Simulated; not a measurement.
Runs of the program on GaP. Symmetry: P6_3mc, No. 186, hexagonal system. The conventional cell has a = 3.842 Å, b = 3.842 Å, c = 6.333 Å, α = 90.00°, β = 90.00°, γ = 120.00°. Ga (site symmetry 3m) is surrounded by 4 P at 2.36 to 2.37 Å. P (site symmetry 3m) is surrounded by 4 Ga at 2.36 to 2.37 Å. Measurements of this composition are mostly on another form, of space group No. 216.

| task | level | spin | cell | k mesh | points for each segment of the path | gap on the mesh (eV) | pressure (GPa) | relaxed volume (Å³/atom) | largest force (eV/Å) |
| --- | --- | --- | --- | --- | --- | --- | --- | --- | --- |
| band structure | PBEsol | off | as given | 8 × 8 × 4 | 14 | (c) | -0.6 | - | - |
| relaxation of cell and atoms | PBEsol | off | relaxed | 8 × 8 × 4 | - | 1.29 | 0.0 | 20.10 | - |
| band structure | RPBE | off | as given | 8 × 8 × 4 | 14 | (a) | 4.6 | - | 0.01 |
| relaxation of cell and atoms | BLYP+D3(BJ) | off | relaxed | 8 × 8 × 4 | - | 1.40 | 0.0 | 20.25 | - |
| relaxation of cell and atoms | RPBE | off | relaxed | 8 × 8 × 4 | - | 1.31 | 0.0 | 21.43 | - |
| relaxation of cell and atoms | LDA | off | relaxed | 8 × 8 × 4 | - | 1.28 | 0.0 | 19.58 | - |
| band structure | PBEsol | SOC, no magnetisation | as given | 6 × 6 × 3 | 14 | 1.24 | -0.6 | - | - |
| band structure | LDA | off | as given | 8 × 8 × 4 | 14 | 1.20 | -2.8 | - | 0.01 |
| band structure | LDA | SOC, no magnetisation | as given | 6 × 6 × 3 | 14 | 1.16 | -2.8 | - | 0.01 |
| relaxation of cell and atoms | BLYP+D4 | off | relaxed | 8 × 8 × 4 | - | (d) | 0.0 | (b) | - |

Alike in all rows: potentials or basis built-in PAW; cutoff (eV) 420; smearing fermi-dirac 0.05 eV.

Problem. Estimate the missing entries.

Solution. (a) 1.46; (b) 20.15; (c) 1.27; (d) 1.42.

Caveats: the PAW data sets come from PBE, with cores solved anew for the run's functional, which leaves a small shift of forces and pressure; the plane-wave basis is chosen anew once the cell has moved, so the energies of steps on either side of that aren't comparable (some runs).

A k mesh can miss the band edges, and rows without SOC leave out spin-orbit coupling on Ga.

Runs at the PBE level aren't shown here.

Run times: 10 timed runs behind this (inputs of 4 atoms) took 9.1 to 60 s of wall time each (median 15 s), on 2 threads of Intel Xeon at 2.7 GHz. For example: LDA band structure, 9.1 s; PBEsol band structure, 11 s; LDA cell relaxation, 14 s; BLYP+D4 cell relaxation, 15 s; RPBE cell relaxation, 16 s; LDA band structure with spin-orbit coupling, 60 s. Launch command: `dft run input.yaml --threads 2 --pin off --max-ram 5632MiB --backend cpu --events-out ev --progress --plain --runs-dir out`. The times give a sense of scale, and aren't a controlled comparison. The hosts were shared, so the times are rough. The program was a development build.
